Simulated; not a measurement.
A relaxed cell of SnBr2 is given with its symmetry left out. It was relaxed at this level from a Materials Project cell.

Theory: DFT PBE, scalar-relativistic, plane waves, PAW. Cutoff 420 eV, Γ-centred mesh, Gaussian smearing, no spin polarisation.

```cif
data_structure
_symmetry_space_group_name_H-M 'P 1'
_symmetry_Int_Tables_number 1
_cell_length_a 8.4509
_cell_length_b 4.2565
_cell_length_c 12.4063
_cell_angle_alpha 90.000
_cell_angle_beta 90.000
_cell_angle_gamma 90.000
_cell_volume 446.27
loop_
_atom_site_label
_atom_site_type_symbol
_atom_site_fract_x
_atom_site_fract_y
_atom_site_fract_z
_atom_site_occupancy
Sn1 Sn 0.90504 0.25000 0.64674 1
Sn2 Sn 0.09496 0.75000 0.35326 1
Sn3 Sn 0.40504 0.25000 0.85326 1
Sn4 Sn 0.59496 0.75000 0.14674 1
Br1 Br 0.18505 0.25000 0.52948 1
Br2 Br 0.81495 0.75000 0.47052 1
Br3 Br 0.68505 0.25000 0.97052 1
Br4 Br 0.31495 0.75000 0.02948 1
Br5 Br 0.45349 0.25000 0.27408 1
Br6 Br 0.54651 0.75000 0.72592 1
Br7 Br 0.95349 0.25000 0.22592 1
Br8 Br 0.04651 0.75000 0.77408 1
```

Energies over the elements count from the elements' standard structures at the same level, with no fitted energy shifts. The references include grey tin and crystalline Br.

(1) What space group does it have?

(2) How far does it lie from the elements in energy?

(3) Is it a metal?

## Answers

(1) Pnma (No. 62). Conventional cell: a = 8.451 Å, b = 4.257 Å, c = 12.406 Å. Sn has 3 Br at 2.78–2.91 Å and 2 Br at 3.14 Å; Br on its first site has 1 Sn at 2.78 Å and 2 Sn at 3.14 Å; around Br on its second site lie 2 Sn at 2.91 Å.

(2) −0.783 eV/atom. It lies below the elements, which doesn't yet make it stable against other compounds or structures.

(3) No, the gap on the 4×6×4 mesh is 2.41 eV.

The last run used a 4×6×4 mesh (in the run's order of axes) for its 12-atom cell and Gaussian smearing of 0.02 eV. Weakly bound directions are ill-defined at this level, which has no dispersion term. Kohn–Sham gaps at this level usually fall short of measured ones. The reference form of Br is held partly by dispersion forces, which this level lacks. Symmetry constrained the relaxation, so the result can be a saddle point.

Wall-clock times with 12 atoms in the input, where recorded: PBE single point, 6.9 s; PBE cell relaxation (2 runs), 49 s to 9 min each. They ran on one thread of AMD EPYC 9R45 (Zen 5). Launch command: `dft run input.yaml --threads 1 --pin off --max-ram 2560MiB --backend cpu --events-out ev --progress --plain --runs-dir out`. This isn't a like-for-like benchmark. The hosts were shared, and the program was a development build.
